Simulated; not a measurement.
# YZn: levels along high-symmetry lines

```xyz
2
Lattice="0.0000 2.9630 2.9630 2.9630 0.0000 2.9630 2.9630 2.9630 0.0000" Properties=species:S:1:pos:R:3 pbc="T T T"
Y     0.0000    0.0000    0.0000
Zn    2.9630    2.9630    2.9630
```

Atoms are numbered in the order listed.

Conventional cell: a = 5.926 Å, b = 5.926 Å, c = 5.926 Å, α = 90.00°, β = 90.00°, γ = 90.00°. Y (atom 1) has 6 Zn at 2.96 Å as nearest neighbours. Zn (atom 2) is surrounded by 6 Y at 2.96 Å.

The cell is the one relaxed in the Materials Project (mp-179), not relaxed further here; entries there can be hypothetical.

Spin polarisation is left out, and whether a magnetic state lies lower isn't shown here.

Level of theory: DFT, PBE, all-electron LAPW, Dirac equation with spin-orbit coupling.

Settings: a Γ-centred 11×11×11 k mesh, Fermi–Dirac smearing of 0.05 eV, basis error target 0.5 meV/atom, no spin polarisation.

Points in fractions of the reciprocal vectors of this cell: Γ (0, 0, 0), X (0.5, 0, 0.5), U (0.625, 0.25, 0.625), K (0.375, 0.375, 0.75), L (0.5, 0.5, 0.5), W (0.5, 0.25, 0.75). The path joins them by straight lines in the order Γ–X–U–K–Γ–L–W–X; legs that retrace an earlier one aren't tabulated. Energies are in eV from the Fermi level.

Q: List the levels at L between -14 and 3.5 eV.

A: -7.27 (×2), -7.27 (×2), -6.94 (×2), -6.90 (×4), -3.51 (×2), -2.70 (×2), 0.12 (×2), 0.13 (×2), 3.39 (×2), 3.41 (×2).

Q: List the levels at Γ between -14 and 3.5 eV.

A: -7.35 (×4), -7.01 (×4), -6.96 (×2), -6.45 (×2), 1.61 (×4), 1.67 (×2), 2.64 (×4).

Q: List the levels at U between -14 and 3.5 eV.

A: -7.30 (×2), -7.29 (×2), -6.97 (×2), -6.94 (×2), -6.88 (×2), -3.83 (×2), -0.91 (×2), -0.75 (×2), 1.04 (×2), 2.30 (×2).

Q: What is the band gap?

A: none: bands cross the Fermi level, a metal.

Cost: the run behind this (2 atoms in its input) took 2.8 min of wall time on one thread (processor not recorded). The program was a development build.
